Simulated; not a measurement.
**ZrRh: a tetragonal deformation path**

The task here is to estimate one member of a computed series from the others.

Method: DFT LDA, scalar-relativistic, plane waves, PAW.

## Starting point

Symmetry: Pm-3m, No. 221, cubic system. Conventional cell: a = 3.295 Å, b = 3.295 Å, c = 3.295 Å, α = 90.00°, β = 90.00°, γ = 90.00°. Zr (site symmetry m-3m) has 8 Rh at 2.85 Å as nearest neighbours. Rh (site symmetry m-3m) has 8 Zr at 2.85 Å as nearest neighbours.

Structure file:

```
CELL_PARAMETERS angstrom
3.29500 0.00000 0.00000
0.00000 3.29500 0.00000
0.00000 0.00000 3.29500
ATOMIC_POSITIONS crystal
Zr 0.50000 0.50000 0.50000
Rh 0.00000 0.00000 0.00000
```

The structure comes from the Crystallography Open Database.

Set-up of the first run:

(A quick probe on a coarse mesh, which set the mesh and smearing, is not shown.)

Input file input.yaml:

```yaml
crystal:
  lattice:
    - [3.295, 0.0, 0.0]
    - [0.0, 3.295, 0.0]
    - [0.0, 0.0, 3.295]
  atoms:
    - { symbol: Zr, position: [0.5, 0.5, 0.5] }
    - { symbol: Rh, position: [0.0, 0.0, 0.0] }
basis:
  ecutwfc: 420
kpoints:
  mp_grid: { grid: [6, 6, 6] }
hamiltonian:
  xc: lda
scf:
  occupations: { method: gaussian, width: 0.1 }
output:
  forces: true
  stress: true
  eigenvalues: true
relax:
  adjacent_minimum: "off"
  f_tol: 0.05
  max_steps: 80
  cell: { stress_tol: 0.5 }
```

Steps of the session up to this table: Coarse relaxation; The relaxation; The undisturbed cell; Point ρ = 0.707; At ρ = 1.414; ρ = 0.850; ρ = 1.200.

One of the session's tables, all rows but one given; the rest of the session is left out.

It belongs to the step «The scan collected». The scan, with free energies counted from the undisturbed cell:

```
    ρ  ΔE (meV/atom)  pressure (GPa)
0.707          405.4             4.3
0.850              ?               ?
1.000            0.0             0.1
1.200           32.4            -1.3
1.414          196.4            -3.3
```

Q: Estimate the row for ρ = 0.850 from the others.

Worked estimate for «ΔE (meV/atom)». A straight line through the neighbours (0.707, 405.4) and (1.000, 0.0) gives 405.4 + (0.0 − 405.4) × (0.850 − 0.707) / (1.000 − 0.707) = 207.5; a parabola fitted to 3 rows on both sides gives 140.3.

As computed: ΔE (meV/atom): 37.4; pressure (GPa): -0.2. In «ΔE (meV/atom)» the line misses by +170.1 and the parabola by +102.9.

Wall-clock times with 2 atoms in the input, where recorded: LDA cell relaxation (2 runs), 5.5 to 20 s each; LDA single point (6 runs), 1.6 to 27 s each. They ran on one thread (processor not recorded). The times give a sense of scale, and aren't a controlled comparison. The program was a development build.
